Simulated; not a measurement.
Choice of functional: BAs

```xyz
2
Lattice="0.0000 2.3885 2.3885 2.3885 0.0000 2.3885 2.3885 2.3885 0.0000" Properties=species:S:1:pos:R:3 pbc="T T T"
B     0.0000    0.0000    0.0000
As    3.5827    3.5827    3.5827
```

Atoms are numbered in the order listed.

The cell is COD entry 9008833, as deposited and not checked against the literature; nothing was relaxed.

One fixed cell is solved with several functionals by full-potential LAPW, scalar-relativistically. A positive pressure means that the functional wants a larger cell.

Sampling and basis: a Γ-centred 15×15×15 k mesh, Fermi–Dirac smearing of 0.03 eV, basis error target 0.25 meV/atom, no spin polarisation.

| setting | P (GPa) | gap over the k mesh and a high-symmetry path (eV) | lowest level at Γ above −25 eV, from the valence-band top or, without a gap, the Fermi level (eV) |
| --- | --- | --- | --- |
| PBE | ? | 1.19 | -15.40 |
| LDA | ? | 1.13 | -15.39 |
| PBEsol | -0.83 | 1.09 | -15.43 |
| r²SCAN | 0.65 | 1.37 | -16.16 |

**Question.** What belongs in the row "PBE", column "P (GPa)"?

**Answer.** 2.73.

**Question.** Fill in "P (GPa)" for the row "LDA".

**Answer.** -3.92.

Run times: 4 timed runs behind this (inputs of 2 atoms) needed 30 to 37 s of wall time each, on one thread of Arm Neoverse V2 (where recorded). Some hosts were shared, and the program was a development build.
